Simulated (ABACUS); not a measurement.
Input of an ABACUS 3.10.1 run:

The input INPUT:

```
INPUT_PARAMETERS
suffix              Ga2AsP
calculation         scf
basis_type          pw
pseudo_dir          ./
symmetry            1
dft_functional      pbe
ecutwfc             84
pseudo_rcut         10
nspin               1
nbands              28
ks_solver           dav
smearing_method     fd
smearing_sigma      0.00367493
scf_thr             1e-08
scf_nmax            100
mixing_type         broyden
mixing_beta         0.7
cal_force           1
cal_stress          1
kpar                4
```

STRU

```
ATOMIC_SPECIES
As 74.9216 As.upf
Ga 69.7230 Ga.upf
P 30.9738 P.upf

LATTICE_CONSTANT
1.8897261246

LATTICE_VECTORS
1.9651094380 1.1345564630 6.4172648725
-1.9651094380 1.1345564630 6.4172648725
0.0000000000 -2.2691129260 6.4172648725

ATOMIC_POSITIONS
Direct

As
0.0
1
0.8750665300 0.8750665300 0.8750665300 1 1 1

Ga
0.0
2
0.4975089600 0.4975089600 0.4975089600 1 1 1
0.0024443000 0.0024443000 0.0024443000 1 1 1

P
0.0
1
0.3749802200 0.3749802200 0.3749802200 1 1 1
```

The input KPT:

```
K_POINTS
0
Gamma
8 8 8 0 0 0
```

Potentials or basis: PseudoDojo NC SR 0.4.1 PBE standard, plane waves.

Command:

```console
$ OMP_NUM_THREADS=1 mpirun -np 4 abacus > log
```

What does it give for the largest force?

0.040 eV/Å.

What does it give for the band gap on the k mesh?

0.99 eV, direct.

Forces on the atoms (eV/Å):
```
As   0.000  0.000  0.037
Ga   0.000  0.000 -0.040
Ga   0.000  0.000  0.037
P    0.000  0.000 -0.034
```

Caveat: there are fewer bands than atomic start orbitals, so a level may be missed at k points of high symmetry. A k mesh can miss the band edges.

Timing: the PBE single point behind this (4 atoms in its input) took 1.8 min of wall time on 4 MPI ranks of Intel Xeon 6975P-C (Granite Rapids). The host was shared, so the time is rough.
